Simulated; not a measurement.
Ba3MgNb2O9, one structure, two calculations

Cell: an entry of the Crystallography Open Database (COD) whose atoms were relaxed with PBE, the cell held.

Space group P-3m1 (No. 164); a = 5.7740, c = 7.0868 Å, γ = 120.00°.

```
site  Wyckoff  site symmetry       x       y       z
 Ba1       2d            3m.  0.3333  0.6667  0.6669
 Ba3       1a           -3m.  0.0000  0.0000  0.0000
  Mg       1b           -3m.  0.0000  0.0000  0.5000
  Nb       2d            3m.  0.3333  0.6667  0.1791
  O7       6i            .m.  0.1712  0.8288  0.3262
 O13       3e          .2/m.  0.5000  0.0000  0.0000
```

One atom of each set is listed.

First run. Level of theory: DFT, PBE, plane waves and PAW, scalar-relativistic, 420 eV cutoff, Γ-centred 4×4×3 k-points, Fermi–Dirac smearing 0.02 eV.

| site | V_zz (10²¹ V/m²) | η |
| --- | --- | --- |
| Ba1 | 0.25 | 0.00 |
| Ba3 | -0.14 | 0.00 |
| Mg | -0.11 | 0.00 |
| Nb | 0.95 | 0.00 |
| O7 | -0.54 | 0.66 |
| O13 | 1.63 | 0.02 |

Second run. The same atoms and settings, except that the cutoff is 350 eV.

(1) What does the second run give?

## Answers

(1) 

```json
{"site": "Ba1", "V_zz": "0.25", "η": "0.00", "change of V_zz": "0.00"}
{"site": "Ba3", "V_zz": "-0.14", "η": "0.00", "change of V_zz": "0.00"}
{"site": "Mg", "V_zz": "-0.11", "η": "0.00", "change of V_zz": "0.00"}
{"site": "Nb", "V_zz": "0.94", "η": "0.00", "change of V_zz": "-0.01"}
{"site": "O7", "V_zz": "-0.54", "η": "0.64", "change of V_zz": "0.00"}
{"site": "O13", "V_zz": "1.62", "η": "0.02", "change of V_zz": "-0.01"}
```

No V_zz moves by more than 0.01.

Without spin–orbit coupling (the program notes it for Ba and Nb) the gradients can shift by some per cent, and by up to a factor of two, as the program warns. The database positions were far from equilibrium, so the relaxed structure may not be the compound's real one.

Time and hardware: of two timed runs behind this (inputs of 15 atoms), the shorter took 16 s of wall time and the longer 64 s, on one thread of Arm Neoverse V1. Launch command: `dft run input.yaml --threads 1 --pin off --max-ram 2560MiB --backend cpu --events-out ev --progress --plain --runs-dir out`. The hosts were shared with other jobs. The program was a development build.
